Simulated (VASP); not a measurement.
# AlH3O3 (P-1) in VASP: single point with PBE+D3(BJ)

Aim: the single point of AlH3O3 with PBE+D3(BJ).

Everything below comes from runs of VASP 6.6.1. Logs are shortened: lines on timing, memory, paths and dates and some standing lists are left out, and cuts for length are marked.

### Step 1. The structure

The typed cell holds 14 atoms: a = 4.993 Å, b = 5.059 Å, c = 5.326 Å, α = 109.48°, β = 97.77°, γ = 119.48°.

The cell comes from a database or a generator and needn't be the stable form of this composition.

### Step 2. Single point, PBE+D3(BJ)

INCAR reads:

```
SYSTEM = AlH3O3
ALGO = Fast
EDIFF = 1E-6
ENCUT = 520
GGA = PE
ISIF = 2
ISMEAR = 0
IVDW = 12
LASPH = .TRUE.
LCHARG = .FALSE.
LREAL = .FALSE.
LWAVE = .FALSE.
NBANDS = 37
NELM = 100
PREC = Accurate
SIGMA = 0.02
```

KPOINTS reads:

```
k-points
0
G
  6 6 4
  0 0 0
```

POSCAR reads:

```
AlH3O3
1.0
    4.9931638461     -0.0233622194      0.0421235139
   -2.4678051712      4.4123899546     -0.1734833742
   -0.7706254122     -2.2804904281      4.7507048267
Al H O
2 6 6
Direct
    0.1707321723      0.3356983809      0.0023898505
    0.8292678277      0.6643016191      0.9976101495
    0.5708086824      0.8888425150      0.7945534532
    0.0922969221      0.6595538236      0.4229977672
    0.4291913176      0.1111574850      0.2054465468
    0.9077030779      0.3404461764      0.5770022328
    0.6691873845      0.7909329070      0.4237088379
    0.3308126155      0.2090670930      0.5762911621
    0.2377521121      0.1169034747      0.2148977822
    0.0392204285      0.5085913726      0.7771459187
    0.9607795715      0.4914086274      0.2228540813
    0.4033464624      0.2411069063      0.7731549627
    0.7622478879      0.8830965253      0.7851022178
    0.5966535376      0.7588930937      0.2268450373
```

Potentials or basis: VASP PAW PBE potentials, release 64 (Al, H, O).

Run with:

```sh
$ cat potpaw_PBE.64/Al/POTCAR potpaw_PBE.64/H/POTCAR potpaw_PBE.64/O/POTCAR > POTCAR
$ mpirun -np 1 vasp_std > vasp.out
```

OUTCAR:

```text
SYSTEM = AlH3O3
   EDIFF = 1E-6
   ENCUT = 520
   GGA = PE
   ISIF = 2
   ISMEAR = 0
   IVDW = 12
   LASPH = .TRUE.
   LREAL = .FALSE.
   NELM = 100
   PREC = Accurate
 IVDW          = 12

 ion  position               nearest neighbor table
   1  0.171  0.336  0.002-  12 1.90  11 1.90  14 1.91  10 1.92   9 1.93  13 1.93   2 2.87   2 2.91
                             2 2.94
   2  0.829  0.664  0.998-  14 1.90  10 1.90  12 1.91  11 1.92  13 1.93   9 1.93   1 2.87   1 2.91
                             1 2.94
   3  0.571  0.889  0.795-  13 0.98
   4  0.092  0.660  0.423-  11 0.97
   5  0.429  0.111  0.205-   9 0.98
   6  0.908  0.340  0.577-  10 0.97
   7  0.669  0.791  0.424-  14 0.99
   8  0.331  0.209  0.576-  12 0.99
   9  0.238  0.117  0.215-   5 0.98   1 1.93   2 1.93
  10  0.039  0.509  0.777-   6 0.97   2 1.90   1 1.92
  11  0.961  0.491  0.223-   4 0.97   1 1.90   2 1.92
  12  0.403  0.241  0.773-   8 0.99   1 1.90   2 1.91
  13  0.762  0.883  0.785-   3 0.98   2 1.93   1 1.93
  14  0.597  0.759  0.227-   7 0.99   2 1.90   1 1.91

  LATTYP: Found a triclinic cell.
 ALAT       =     4.9933961767
 B/A-ratio  =     1.5575201656
 C/A-ratio  =     2.1432312675
 COS(alpha) =     0.0002165904
 COS(beta)  =     0.6319705047
 COS(gamma) =     0.7346031110

  Lattice vectors:

 A1 = (  -4.9931638461,   0.0233622194,  -0.0421235139)
 A2 = (  -5.7637892583,  -2.2571282087,   4.7085813128)
 A3 = (  -6.6903436051,   6.7162426021,  -4.9663117148)

Analysis of symmetry for initial positions (statically):
=====================================================================
 Subroutine PRICEL returns:
 Original cell was already a primitive cell.

 Routine SETGRP: Setting up the symmetry group for a
 triclinic supercell.

 Subroutine GETGRP returns: Found  2 space group operations
 (whereof  2 operations were pure point group operations)
 out of a pool of  2 trial point group operations.

The static configuration has the point symmetry S_2 .

Analysis of symmetry for dynamics (positions and initial velocities):
=====================================================================
 Subroutine PRICEL returns:
 Original cell was already a primitive cell.

 Routine SETGRP: Setting up the symmetry group for a
 triclinic supercell.

 Subroutine GETGRP returns: Found  2 space group operations
 (whereof  2 operations were pure point group operations)
 out of a pool of  2 trial point group operations.

The dynamic configuration has the point symmetry S_2 .

 Subroutine INISYM returns: Found  2 space group operations
 (whereof  2 operations are pure point group operations),
 and found     1 'primitive' translations

----------------------------------------------------------------------------------------

                                     Primitive cell

  volume of cell :     102.7944

  direct lattice vectors                    reciprocal lattice vectors
     4.993163846 -0.023362219  0.042123514     0.200072605  0.115351706  0.087826861
    -2.467805171  4.412389955 -0.173483374     0.000145190  0.231077944  0.110948364
    -0.770625412 -2.280490428  4.750704827    -0.001768700  0.007415565  0.213767884

  length of vectors
     4.993396177  5.058591104  5.325757830     0.247080191  0.256332941  0.213903781

  position of ions in fractional coordinates (direct lattice)
     0.170732172  0.335698381  0.002389851
     0.829267828  0.664301619  0.997610149
     0.570808682  0.888842515  0.794553453
     0.092296922  0.659553824  0.422997767
     0.429191318  0.111157485  0.205446547
     0.907703078  0.340446176  0.577002233
     0.669187384  0.790932907  0.423708838
     0.330812616  0.209067093  0.576291162
     0.237752112  0.116903475  0.214897782
     0.039220429  0.508591373  0.777145919
     0.960779571  0.491408627  0.222854081
     0.403346462  0.241106906  0.773154963
     0.762247888  0.883096525  0.785102218
     0.596653538  0.758893094  0.226845037

  ion indices of the primitive-cell ions
   primitive index   ion index
                 1           1
                 2           2
                 3           3
                 4           4
                 5           5
                 6           6
                 7           7
                 8           8
                 9           9
                10          10
                11          11
                12          12
                13          13
                14          14

----------------------------------------------------------------------------------------

 KPOINTS: k-points

Automatic generation of k-mesh.
 Grid dimensions read from file:
 generate k-points for:    6    6    4

 Generating k-lattice:

  Cartesian coordinates                     Fractional coordinates (reciprocal lattice)
     0.033345434  0.019225284  0.014637810     0.166666667  0.000000000  0.000000000
     0.000024198  0.038512991  0.018491394     0.000000000  0.166666667  0.000000000
    -0.000442175  0.001853891  0.053441971    -0.000000000  0.000000000  0.250000000

  Length of vectors
     0.041180032  0.042722157  0.053475945

  Shift w.r.t. Gamma in fractional coordinates (k-lattice)
     0.000000000  0.000000000  0.000000000

 Subroutine IBZKPT returns following result:
 ===========================================

 Found     76 irreducible k-points:

 Following reciprocal coordinates:
            Coordinates               Weight
  0.000000  0.000000  0.000000      1.000000
  0.166667 -0.000000 -0.000000      2.000000
  0.333333 -0.000000  0.000000      2.000000
  0.500000 -0.000000 -0.000000      1.000000
  0.000000  0.166667 -0.000000      2.000000
  0.166667  0.166667  0.000000      2.000000
[... 16 lines left out ...]
  0.333333 -0.000000  0.250000      2.000000
  0.500000 -0.000000  0.250000      2.000000
 [... further k-points ...]
   k-points           NKPTS =     76   k-points in BZ     NKDIM =     76   number of bands    NBANDS=     37
   number of dos      NEDOS =    301   number of ions     NIONS =     14
   total plane-waves  NPLWV =  64000
   dimension x,y,z NGX =    40 NGY =   40 NGZ =   40
   dimension x,y,z NGXF=    80 NGYF=   80 NGZF=   80
   ions per type =               2   6   6
   NGX,Y,Z   is equivalent  to a cutoff of  13.32, 13.15, 12.49 a.u.
   NGXF,Y,Z  is equivalent  to a cutoff of  26.63, 26.29, 24.97 a.u.
 SYSTEM =  AlH3O3
   PREC   = accura    normal or accurate (medium, high low for compatibility)
   ISTART =      0    job   : 0-new  1-cont  2-samecut
   ICHARG =      2    charge: 1-file 2-atom 10-const
   ISPIN  =      1    spin polarized calculation?
   LNONCOLLINEAR =      F non collinear calculations
   LSORBIT =      F    spin-orbit coupling
   LASPH  =      T    aspherical Exc in radial PAW
   ENCUT  =  520.0 eV  38.22 Ry    6.18 a.u.   9.28  9.41  9.90*2*pi/ulx,y,z
   NELM   =    100;   NELMIN=  2; NELMDL= -5     # of ELM steps
   EDIFF  = 0.1E-05   stopping-criterion for ELM
   LREAL  =      F    real-space projection
   EDIFFG = 0.1E-04   stopping-criterion for IOM
   NSW    =      0    number of steps for IOM
   IBRION =     -1    ionic relax: 0-MD 1-quasi-New 2-CG
   NFREE  =      0    steps in history (QN), initial steepest desc. (CG)
   ISIF   =      2    stress and relaxation
   ISYM   =      2    0-nonsym 1-usesym 2-fastsym
   POTIM  = 0.5000    time-step for ionic-motion
   TEBEG  =    0.0;   TEEND  =   0.0 temperature during run
   PSTRESS=    0.0 pullay stress
   NELECT =      48.0000    total number of electrons
   NUPDOWN=      -1.0000    fix difference up-down
   EMIN   =  10.00;   EMAX   =-10.00  energy-range for DOS
   EFERMI =   0.00;   METHOD = LEGACY
   ISMEAR =     0;   SIGMA  =   0.02  broadening in eV -4-tet -1-fermi 0-gaus
   EFERMI_NEDOS =   21; number of points for ismear=-14 and -15
   IALGO  =     68    algorithm
   IMIX   =      4    mixing-type and parameters
     AMIX     =   0.40;   BMIX     =  1.00
     AMIX_MAG =   1.60;   BMIX_MAG =  1.00
  volume/ion in A,a.u.               =       7.34        49.55
  Fermi-wavevector in a.u.,A,eV,Ry     =   1.270083  2.400109 21.947710  1.613111
  Thomas-Fermi vector in A             =   2.403090
   LORBIT       =      0    0 simple, 1 ext, 2 COOP (PROOUT), +10 PAW based schemes
   GGA     = PE    functional components
   LHFCALC =     F    Hartree Fock is set to
   AEXX    =    0.0000 exact exchange contribution
   IVDW    =    12    specifies the selected vdW correction
   LEPSILON=     F    determine dielectric tensor
   LRPA    =     F    only Hartree local field effects (RPA)
 non-spin polarized calculation
 RMM-DIIS sequential band-by-band and
 Gauss-broadening in eV      SIGMA  =   0.02
  energy-cutoff  :      520.00
  volume of cell :      102.79
 maximum number of plane-waves:      2787
 NGX is ok and might be reduce to    40
   NGX = 19   NGY = 19   NGZ = 19

 number of electron      48.0000006 magnetization

 Free energy of the ion-electron system (eV)
  ---------------------------------------------------
  ext. energy  EPLUGINS =         0.00000000
  ---------------------------------------------------
  free energy    TOTEN  =       -81.80256237 eV

  energy without entropy =      -81.80256237  energy(sigma->0) =      -81.80256237

 E-fermi :   1.7055     XC(G=0):  -9.9966

 val. band max:        1.5601624569   @ k =   0.0000   0.0000   0.0000
 cond. band min:       6.7443033507   @ k =   0.0000   0.0000   0.0000
 fundamental gap:      5.1841408938
 Fermi energy:         1.7054636329

 k-point     1 :       0.0000    0.0000    0.0000
  band No.  band energies     occupation
      1     -17.7031      2.00000
      2     -16.2977      2.00000
      3     -16.2233      2.00000
      4     -16.0036      2.00000
      5     -15.8287      2.00000
      6     -15.6411      2.00000
[... 925 lines left out ...]
     35      14.8874      0.00000
     36      15.0458      0.00000

 [... further k-points ...]

 [bands above 36 left out]

------------------------ aborting loop because EDIFF is reached ----------------------------------------

 Edisp (eV)   -1.49575

 E8    (eV) :    -0.4488

  FORCE on cell =-STRESS in cart. coord.  units (eV):
  Direction    XX          YY          ZZ          XY          YZ          ZX
  --------------------------------------------------------------------------------------
  -------------------------------------------------------------------------------------
  Total      -0.02273    -0.25577     0.12046    -0.01104    -0.01936     0.07578
  in kB      -0.35427    -3.98642     1.87751    -0.17206    -0.30176     1.18110
  external pressure =       -0.82 kB  Pullay stress =        0.00 kB

 VOLUME and BASIS-vectors are now :
 -----------------------------------------------------------------------------
  energy-cutoff  :      520.00
  volume of cell :      102.79
      direct lattice vectors                 reciprocal lattice vectors
     4.993163846 -0.023362219  0.042123514     0.200072605  0.115351706  0.087826861
    -2.467805171  4.412389955 -0.173483374     0.000145190  0.231077944  0.110948364
    -0.770625412 -2.280490428  4.750704827    -0.001768700  0.007415565  0.213767884

 POSITION                                       TOTAL-FORCE (eV/Angst)
 -----------------------------------------------------------------------------------
      0.02221      1.47179     -0.03969        -0.005314     -0.014187      0.004660
      1.73252      0.63674      4.65904         0.005314      0.014187     -0.004660
      0.04435      2.09661      3.64453        -0.105144     -0.001234     -0.006312
     -1.49277      1.94341      1.89900         0.003534      0.019299      0.104099
      1.71039      0.01192      0.97481         0.105144      0.001234      0.006312
      3.24750      0.16513      2.72034        -0.003534     -0.019299     -0.104099
      1.06297      2.50801      1.90389         0.007241     -0.016123      0.091386
      0.69176     -0.39947      2.71545        -0.007241      0.016123     -0.091386
      0.73303      0.02020      1.01065        -0.087812     -0.001885     -0.008902
     -1.65816      0.47091      3.60541        -0.000936      0.007950      0.086446
      3.41289      1.63762      1.01393         0.000936     -0.007950     -0.086446
      0.82316     -0.70874      3.64819        -0.000208     -0.003781      0.072572
      1.02170      2.08834      3.60869         0.087812      0.001885      0.008902
      0.93158      2.81728      0.97115         0.000208      0.003781     -0.072572
 -----------------------------------------------------------------------------------
    total drift:                               -0.000000      0.000000     -0.000000

  FREE ENERGIE OF THE ION-ELECTRON SYSTEM (eV)
  ---------------------------------------------------
  free  energy   TOTEN  =       -83.2983161354 eV

  energy  without entropy=      -83.2983161354  energy(sigma->0) =      -83.29831614
```

Wall time 3.9 min (1 thread of AMD EPYC 9R45 (Zen 5), shared host); peak memory 0.37 GiB.

Results:

```
Free energy                : -83.2983 eV
Pressure                   : -0.1 GPa
Largest force              : 0.106 eV/Å
Band gap on the k mesh     : 5.18 eV, direct
Dispersion energy per atom : -0.107 eV
```

Forces on the atoms (eV/Å):
```
Al  -0.005 -0.014  0.005
Al   0.005  0.014 -0.005
H   -0.105 -0.001 -0.006
H    0.004  0.019  0.104
H    0.105  0.001  0.006
H   -0.004 -0.019 -0.104
H    0.007 -0.016  0.091
H   -0.007  0.016 -0.091
O   -0.088 -0.002 -0.009
O   -0.001  0.008  0.086
O    0.001 -0.008 -0.086
O    0.000 -0.004  0.073
O    0.088  0.002  0.009
O    0.000  0.004 -0.073
```

A k mesh can miss the band edges. PBE gaps usually lie below the measured ones, often by a third to a half.
